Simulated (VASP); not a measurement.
The system is ScCd.

```
CELL_PARAMETERS angstrom
3.52626 0.00000 0.00000
0.00000 3.52626 0.00000
0.00000 0.00000 3.52626
ATOMIC_POSITIONS crystal
Cd 0.00000 0.00000 0.00000
Sc 0.50000 0.50000 0.50000
```

The cell comes from a database or a generator and needn't be the stable form of this composition.

```yaml
Program: VASP 6.6.1
Task: single point
Functional: PBE
Potentials_or_basis: VASP PAW PBE potentials, release 64 (Cd, Sc_sv)
Cutoff: 900 eV
k_mesh: 18 × 18 × 18
Occupations: fermi-dirac, width 0.05 eV
Spin: no spin polarisation
```

On this cell: pressure 1.1 GPa; largest force zero by symmetry; band gap on the k mesh none (metal or under the smearing width).

The same run follows on a disturbed copy (grid = ENCUT=900 k=18x18x18 ISMEAR=-1 SIGMA=0.05 PREC=Accurate EDIFF=1e-08 LREAL=False ADDGRID=False LASPH=True; atoms moved at random, drawn with an rms of 0.1 Å):

```
CELL_PARAMETERS angstrom
3.52626 0.00000 0.00000
0.00000 3.52626 0.00000
0.00000 0.00000 3.52626
ATOMIC_POSITIONS crystal
Cd 0.98638 0.02661 0.01253
Sc 0.52026 0.50540 0.52940
```

Task: What does the disturbed cell give?

Result: The energy (extrapolated to zero smearing) moves by +20.9 meV/atom; pressure 1.6 GPa; largest force 0.554 eV/Å; band gap on the k mesh none (metal or under the smearing width).

Forces on the atoms (eV/Å):
```
Cd   0.429 -0.274  0.219
Sc  -0.429  0.274 -0.219
```

Stress tensor (GPa, compression positive):
```
 1.46 -0.37  0.29
-0.37  1.62 -0.19
 0.29 -0.19  1.66
```

Time and hardware: of two timed runs behind this (PBE single point; inputs of 2 atoms), the shorter took 3 min of wall time and the longer 36 min, on one MPI rank of Intel Xeon 6975P-C (Granite Rapids). Launch command: `mpirun -np 1 vasp_std > vasp.out`. The hosts were shared with other jobs.
